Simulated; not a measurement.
**Find the missing element**

Cell vectors (Å):

```
0.0000 2.9393 2.9393
2.9393 0.0000 2.9393
2.9393 2.9393 0.0000
```

```json
{"atom": "X", "a": "0.0000", "b": "0.0000", "c": "0.0000"}
{"atom": "S", "a": "0.7500", "b": "0.7500", "c": "0.7500"}
```

These are results of r²SCAN, all-electron LAPW, scalar-relativistic, not measurements. k mesh 8×8×8, strains of ±0.003, fixed occupations.

Elastic constants of a crystal by Kohn-Sham DFT: slopes of the stress over finite engineering strains of the given cell, Voigt indices, Cartesian axes as in the cell vectors.

| index | elastic (GPa) |
| --- | --- |
| 11 | 72.8 |
| 12 | 54.2 |
| 44 | 25.9 |

Question: All X atoms are one element. Which one was computed?

Answer: Cd; the crystal is CdS (F-43m).

Caveats: constants at zero field, no piezoelectric stiffening.

Cost: the r2SCAN elastic-constant run behind this (2 atoms in its input) took 10 min of wall time on one thread of Arm Neoverse V1, with a peak memory of 0.49 GiB. The host was shared with other jobs. The program was a development build.
